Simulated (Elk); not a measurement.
# MgS (Niningerite) (Fm-3m) in Elk: a series of runs

Runs on MgS (Niningerite). Level: LDA. Tasks: equation of state.

Program: Elk 11.2.3 (patched build). These are calculated values, not measurements. Logs are shortened: lines on timing, memory, paths and dates and some standing lists are left out, and cuts for length are marked.

## Step 1: The crystal as given

It takes space group Fm-3m (No. 225, cubic). Conventional cell: a = 5.203 Å, b = 5.203 Å, c = 5.203 Å, α = 90.00°, β = 90.00°, γ = 90.00°. Around S (site symmetry m-3m) lie 6 Mg at 2.60 Å. Around Mg (site symmetry m-3m) lie 6 S at 2.60 Å.

## Step 2: Equation of state, LDA, 16.55 Å³/atom (volume scaled by 0.94)

elk.in

```
tasks
  0

xctype
  3

rgkmax
  10.0

gmaxvr
  20.0

lmaxapw
  10

lmaxo
  8

nrmtscf
  1.5

nxlo
  2

lorbcnd
  .true.

nempty
  8

epspot
  1e-06

epsengy
  1e-05

maxscl
  120

stype
  3

swidth
  0.001837466

tforce
  .true.

sppath
  './'

avec
  0.00000000000 4.81604299503 4.81604299503
  4.81604299503 0.00000000000 4.81604299503
  4.81604299503 4.81604299503 0.00000000000

atoms
  2
  'S.in'
  1
  0.5000000000 0.5000000000 0.5000000000   0.000 0.000 0.000
  'Mg.in'
  1
  0.0000000000 0.0000000000 0.0000000000   0.000 0.000 0.000

ngridk
  9 9 9
```

S.in

```
 'S'                                        : spsymb
 'sulphur'                                  : spname
  -16.0000                                  : spzn
   58450.91931                              : spmass
  0.500000E-06    2.2000    35.5775    400    : rminsp, rmt, rmaxsp, nrmt
   7                                        : nstsp
   1   0   1   2.00000  T                   : nsp, lsp, ksp, occsp, spcore
   2   0   1   2.00000  T
   2   1   1   2.00000  T
   2   1   2   4.00000  T
   3   0   1   2.00000  F
   3   1   1   2.00000  F
   3   1   2   2.00000  F
   1                                        : apword
    0.1500   0  F                           : apwe0, apwdm, apwve
   0                                        : nlx
  4    : nlorb
   0   2                                    : lorbl, lorbord
    0.1500   0  F                           : lorbe0, lorbdm, lorbve
    0.1500   1  F
   1   2                                    : lorbl, lorbord
    0.1500   0  F                           : lorbe0, lorbdm, lorbve
    0.1500   1  F
   0   2                                    : lorbl, lorbord
    0.1500   0  F                           : lorbe0, lorbdm, lorbve
   -0.6346   0  T
   2   2
    0.3000   0  F
    0.3000   1  F
```

Mg.in

```
 'Mg'                                       : spsymb
 'magnesium'                                : spname
  -12.0000                                  : spzn
   44305.30466                              : spmass
  0.577350E-06    2.2000    43.7580    400    : rminsp, rmt, rmaxsp, nrmt
   5                                        : nstsp
   1   0   1   2.00000  T                   : nsp, lsp, ksp, occsp, spcore
   2   0   1   2.00000  F
   2   1   1   2.00000  F
   2   1   2   4.00000  F
   3   0   1   2.00000  F
   1                                        : apword
    0.1500   0  F                           : apwe0, apwdm, apwve
   0                                        : nlx
  5    : nlorb
   0   2                                    : lorbl, lorbord
    0.1500   0  F                           : lorbe0, lorbdm, lorbve
    0.1500   1  F
   1   2                                    : lorbl, lorbord
    0.1500   0  F                           : lorbe0, lorbdm, lorbve
    0.1500   1  F
   0   2                                    : lorbl, lorbord
    0.1500   0  F                           : lorbe0, lorbdm, lorbve
   -2.9139   0  T
   1   2                                    : lorbl, lorbord
    0.1500   0  F                           : lorbe0, lorbdm, lorbve
   -1.7134   0  T
   2   2
    0.3000   0  F
    0.3000   1  F
```

Potentials or basis: APW+lo converged.

Launch:

```
$ OMP_NUM_THREADS=2 elk
```

INFO.OUT:

```text
┌─────────────────────────┐
│ Elk code version 11.2.3 │
└─────────────────────────┘

All units are atomic (Hartree, Bohr, etc.)

┌─────────────────────────────────────────────────┐
│ Ground-state run starting from atomic densities │
└─────────────────────────────────────────────────┘

Lattice vectors :
   0.000000000       4.816042995       4.816042995
   4.816042995       0.000000000       4.816042995
   4.816042995       4.816042995       0.000000000

Reciprocal lattice vectors :
 -0.6523182324      0.6523182324      0.6523182324
  0.6523182324     -0.6523182324      0.6523182324
  0.6523182324      0.6523182324     -0.6523182324

Unit cell volume      :    223.4092044
Brillouin zone volume :    1.110295407

Muffin-tin inner radius fraction :   0.1000000000E-01

Nuclei treated as point charges

Species : 1 (S)
 parameters loaded from : S.in
 name : sulphur
 nuclear charge    :   -16.00000000
 electronic charge :    16.00000000
 atomic mass :    58450.91931
 muffin-tin radius :    2.200000000
 number of radial points in muffin-tin :    597
 inner part over the whole radius :   0.9945282708E-02
 number on inner part of muffin-tin    :    422
 approximate nuclear radius :   0.6195814986E-04
 number of mesh points to nuclear radius :    199
 atomic positions (lattice), magnetic fields (Cartesian) :
  1 :   0.00000000  0.00000000  0.00000000    0.00000000  0.00000000  0.00000000

Species : 2 (Mg)
 parameters loaded from : Mg.in
 name : magnesium
 nuclear charge    :   -12.00000000
 electronic charge :    12.00000000
 atomic mass :    44305.30466
 muffin-tin radius :    2.200000000
 number of radial points in muffin-tin :    597
 inner part over the whole radius :   0.9846567034E-02
 number on inner part of muffin-tin    :    420
 approximate nuclear radius :   0.5710277704E-04
 number of mesh points to nuclear radius :    193
 atomic positions (lattice), magnetic fields (Cartesian) :
  1 :   0.50000000  0.50000000  0.50000000    0.00000000  0.00000000  0.00000000

Total number of atoms per unit cell :    2
Total muffin-tin volume :    89.20447620
 ratio of muffin-tin to unit cell volume :   0.3992873814

Spin treatment :
 spin-unpolarised

Number of Bravais lattice symmetries :   48
Number of crystal symmetries         :   48
Crystal has inversion symmetry
Real symmetric eigensolver will be used

k-point grid :      9     9     9
k-point offset :    0.000000000       0.000000000       0.000000000
k-point set is reduced with full crystal symmetry group
Total number of k-points :       35

[... 85 lines left out ...]
 muffin-tins (core leakage)
  species : 1 (S)
   atom 1                    :    14.89085874     (  0.7070642197E-04)
  species : 2 (Mg)
   atom 1                    :    10.44227957     ( -0.3406489073E-06)
 total in muffin-tins        :    25.33313832
 total calculated charge     :    27.99990763
 total charge                :    28.00000000
 error                       :   0.9237345609E-04

┌─────────────────┐
│ Loop number : 2 │
└─────────────────┘

Energies :
 Fermi                       :     0.86199563088494E-01
 sum of occupied eigenvalues :     -328.79846046735
 electron kinetic            :      598.95829256277
 core electron kinetic       :      519.42226268963
 Coulomb                     :     -1157.1622926325
 Coulomb potential           :     -871.53398085571
 nuclear-nuclear             :     -116.92183083452
 electron-nuclear            :     -1211.4105900107
 Madelung                    :     -721.39530220463
 xc potential                :     -56.222772174419
 exchange                    :     -38.036946366798
 correlation                 :     -2.1617288360538
 electron entropic           :    -0.39340540369582E-11
 total energy                :     -598.40267527256
[... 9 lines left out ...]
Charges :
 core                        :    12.00000000
 valence                     :    16.00000000
 interstitial                :    2.669846441
 muffin-tins (core leakage)
  species : 1 (S)
   atom 1                    :    14.88665480     (  0.7076426658E-04)
  species : 2 (Mg)
   atom 1                    :    10.44349876     ( -0.3406489109E-06)
 total in muffin-tins        :    25.33015356
 total calculated charge     :    27.99990762
 total charge                :    28.00000000
 error                       :   0.9238089289E-04

RMS change in Kohn-Sham potential (target) :   0.1261746907     (  0.1000000000E-05)
Absolute change in total energy (target)   :   0.4936922103     (  0.1000000000E-04)

[... 12 loops left out; their totals and residuals stand in TOTENERGY.OUT and RMSDVS.OUT ...]

┌──────────────────┐
│ Loop number : 15 │
└──────────────────┘

Energies :
 Fermi                       :     0.21243316455517
 sum of occupied eigenvalues :     -325.89121694070
 electron kinetic            :      599.05742361039
 core electron kinetic       :      519.72690326240
 Coulomb                     :     -1156.5714064453
 Coulomb potential           :     -871.93752485288
 nuclear-nuclear             :     -116.92183083452
 electron-nuclear            :     -1209.8759726556
 Madelung                    :     -720.60264401886
 xc potential                :     -53.011115698217
 exchange                    :     -37.965307425902
 correlation                 :     -2.1582441094227
 electron entropic           :    -0.39169101502926E-11
 total energy                :     -597.63753437024
[... 9 lines left out ...]
Charges :
 core                        :    12.00000000
 valence                     :    16.00000000
 interstitial                :    2.825256876
 muffin-tins (core leakage)
  species : 1 (S)
   atom 1                    :    14.65869743     (  0.7165842216E-04)
  species : 2 (Mg)
   atom 1                    :    10.51604569     ( -0.3406489086E-06)
 total in muffin-tins        :    25.17474312
 total calculated charge     :    27.99990919
 total charge                :    28.00000000
 error                       :   0.9081374586E-04

RMS change in Kohn-Sham potential (target) :   0.1077845109E-07 (  0.1000000000E-05)
Absolute change in total energy (target)   :   0.4751087999E-05 (  0.1000000000E-04)

Convergence targets achieved

┌──────────────────┐
│ Loop number : 16 │
└──────────────────┘

Energies :
 Fermi                       :     0.21243316009170
 sum of occupied eigenvalues :     -325.89121758963
 electron kinetic            :      599.05742297326
 core electron kinetic       :      519.72690293643
 Coulomb                     :     -1156.5714063397
 Coulomb potential           :     -871.93752474371
 nuclear-nuclear             :     -116.92183083452
 electron-nuclear            :     -1209.8759725802
 Madelung                    :     -720.60264396780
 xc potential                :     -53.011115819178
 exchange                    :     -37.965307426604
 correlation                 :     -2.1582441096154
 electron entropic           :    -0.39169100860574E-11
 total energy                :     -597.63753490262
[... 9 lines left out ...]
Charges :
 core                        :    12.00000000
 valence                     :    16.00000000
 interstitial                :    2.825256870
 muffin-tins (core leakage)
  species : 1 (S)
   atom 1                    :    14.65869743     (  0.7165842027E-04)
  species : 2 (Mg)
   atom 1                    :    10.51604570     ( -0.3406489086E-06)
 total in muffin-tins        :    25.17474313
 total calculated charge     :    27.99990919
 total charge                :    28.00000000
 error                       :   0.9081374454E-04

┌──────────────────────────────┐
│ Self-consistent loop stopped │
└──────────────────────────────┘

Wrote STATE.OUT

Forces :
 species :    1 (S)
  atom :    1
   Hellmann-Feynman          :    -0.00000000    0.00000000   -0.00000000
   IBS                       :     0.00000000   -0.00000000    0.00000000
   total force               :     0.00000000    0.00000000   -0.00000000
   total magnitude           :     0.00000000
 species :    2 (Mg)
  atom :    1
   Hellmann-Feynman          :     0.00000000   -0.00000000    0.00000000
   IBS                       :    -0.00000000    0.00000000    0.00000000
   total force               :    -0.00000000   -0.00000000    0.00000000
   total magnitude           :     0.00000000
```

Wall time 31 s (2 threads of Arm Neoverse V2, shared host); peak memory 0.16 GiB.

Results:

```yaml
Free_energy: -16262.5458 eV
Band_gap_on_the_k_mesh: 2.82 eV, indirect (least direct gap 3.98 eV)
```

Caveat: an odd mesh through Γ misses points on the zone boundary, where band edges often lie.

## Step 3: Equation of state, LDA, 16.91 Å³/atom (volume scaled by 0.96)

Edit elk.in of step 2 so:

```diff
@@ -52,5 +52,5 @@
 avec
-  0.00000000000 4.81604299503 4.81604299503
-  4.81604299503 0.00000000000 4.81604299503
-  4.81604299503 4.81604299503 0.00000000000
+  0.00000000000 4.84995990837 4.84995990837
+  4.84995990837 0.00000000000 4.84995990837
+  4.84995990837 4.84995990837 0.00000000000
```

S.in is that of step 2.

Mg.in is that of step 2.

Potentials or basis: APW+lo converged.

Launch:

```
$ OMP_NUM_THREADS=2 elk
```

Wall time 32 s (2 threads of Arm Neoverse V2, shared host); peak memory 0.16 GiB.

Results (log left out):

| Item | Value |
| --- | --- |
| Free energy | -16262.5491 eV |
| Band gap on the k mesh | 2.78 eV, indirect (least direct gap 3.81 eV) |

Caveat: an odd mesh through Γ misses points on the zone boundary, where band edges often lie.

## Step 4: Equation of state, LDA, 17.26 Å³/atom (volume scaled by 0.98)

Edit elk.in of step 3 so:

```diff
@@ -52,5 +52,5 @@
 avec
-  0.00000000000 4.84995990837 4.84995990837
-  4.84995990837 0.00000000000 4.84995990837
-  4.84995990837 4.84995990837 0.00000000000
+  0.00000000000 4.88340896463 4.88340896463
+  4.88340896463 0.00000000000 4.88340896463
+  4.88340896463 4.88340896463 0.00000000000
```

S.in is that of step 3.

Mg.in is that of step 3.

Launch:

```
$ OMP_NUM_THREADS=2 elk
```

Wall time 31 s (2 threads of Arm Neoverse V2, shared host); peak memory 0.17 GiB.

It converged, with:

```yaml
Free_energy: -16262.5447 eV
Band_gap_on_the_k_mesh: 2.74 eV, indirect (least direct gap 3.64 eV)
```

Caveat: an odd mesh through Γ misses points on the zone boundary, where band edges often lie.

## Step 5: Equation of state, LDA, 17.61 Å³/atom

Edit elk.in of step 4 so:

```diff
@@ -52,5 +52,5 @@
 avec
-  0.00000000000 4.88340896463 4.88340896463
-  4.88340896463 0.00000000000 4.88340896463
-  4.88340896463 4.88340896463 0.00000000000
+  0.00000000000 4.91640597213 4.91640597213
+  4.91640597213 0.00000000000 4.91640597213
+  4.91640597213 4.91640597213 0.00000000000
```

S.in is that of step 4.

Mg.in is that of step 4.

Launch:

```
$ OMP_NUM_THREADS=2 elk
```

Wall time 32 s (2 threads of Arm Neoverse V2, shared host); peak memory 0.17 GiB.

The run converged. Its results:

```
Free energy            : -16262.5336 eV
Band gap on the k mesh : 2.69 eV, indirect (least direct gap 3.48 eV)
```

Caveat: an odd mesh through Γ misses points on the zone boundary, where band edges often lie.

## Step 6: Equation of state, LDA, 17.96 Å³/atom (volume scaled by 1.02)

Edit elk.in of step 5 so:

```diff
@@ -52,5 +52,5 @@
 avec
-  0.00000000000 4.91640597213 4.91640597213
-  4.91640597213 0.00000000000 4.91640597213
-  4.91640597213 4.91640597213 0.00000000000
+  0.00000000000 4.94896590091 4.94896590091
+  4.94896590091 0.00000000000 4.94896590091
+  4.94896590091 4.94896590091 0.00000000000
```

S.in is that of step 5.

Mg.in is that of step 5.

Potentials or basis: APW+lo converged.

Launch:

```
$ OMP_NUM_THREADS=2 elk
```

It took 34 s on 2 threads of Arm Neoverse V2, shared host; peak memory 0.17 GiB.

It converged, with:

```yaml
Free_energy: -16262.5164 eV
Band_gap_on_the_k_mesh: 2.65 eV, indirect (least direct gap 3.33 eV)
```

Caveat: an odd mesh through Γ misses points on the zone boundary, where band edges often lie.

## Step 7: Equation of state, LDA, 18.31 Å³/atom (volume scaled by 1.04)

Edit elk.in of step 6 so:

```diff
@@ -52,5 +52,5 @@
 avec
-  0.00000000000 4.94896590091 4.94896590091
-  4.94896590091 0.00000000000 4.94896590091
-  4.94896590091 4.94896590091 0.00000000000
+  0.00000000000 4.98110294357 4.98110294357
+  4.98110294357 0.00000000000 4.98110294357
+  4.98110294357 4.98110294357 0.00000000000
```

S.in is that of step 6.

Mg.in is that of step 6.

Launch:

```
$ OMP_NUM_THREADS=2 elk
```

It took 35 s on 2 threads of Arm Neoverse V2, shared host; peak memory 0.17 GiB.

The run converged. Its results:

```
Free energy            : -16262.4936 eV
Band gap on the k mesh : 2.61 eV, indirect (least direct gap 3.19 eV)
```

Caveat: an odd mesh through Γ misses points on the zone boundary, where band edges often lie.

## Step 8: Equation of state, LDA, 18.67 Å³/atom (volume scaled by 1.06)

Edit elk.in of step 7 so:

```diff
@@ -52,5 +52,5 @@
 avec
-  0.00000000000 4.98110294357 4.98110294357
-  4.98110294357 0.00000000000 4.98110294357
-  4.98110294357 4.98110294357 0.00000000000
+  0.00000000000 5.01283056951 5.01283056951
+  5.01283056951 0.00000000000 5.01283056951
+  5.01283056951 5.01283056951 0.00000000000
```

S.in is that of step 7.

Mg.in is that of step 7.

Launch:

```
$ OMP_NUM_THREADS=2 elk
```

It took 36 s on 2 threads of Arm Neoverse V2, shared host; peak memory 0.18 GiB.

It converged, with:

| Item | Value |
| --- | --- |
| Free energy | -16262.4659 eV |
| Band gap on the k mesh | 2.57 eV, indirect (least direct gap 3.05 eV) |

Caveat: an odd mesh through Γ misses points on the zone boundary, where band edges often lie.

## Step 9: Equation of state, LDA

Potentials or basis: APW+lo converged.

This step only gathers the single runs of the series.

What came out:

| Quantity | Value |
| --- | --- |
| Equilibrium volume | 16.87 Å³/atom |
| Bulk modulus | 83 GPa |
| Pressure derivative of the bulk modulus | 4.1 |

Energy against volume, from the lowest point:
```
volume (Å³/atom)  energy (meV/atom)
          16.553               1.63
          16.905               0.00
          17.257               2.16
          17.609               7.72
          17.962              16.34
          18.314              27.72
          18.666              41.57
```

LDA usually gives volumes a few per cent too small. Zero-point motion and thermal expansion aren't in these numbers.
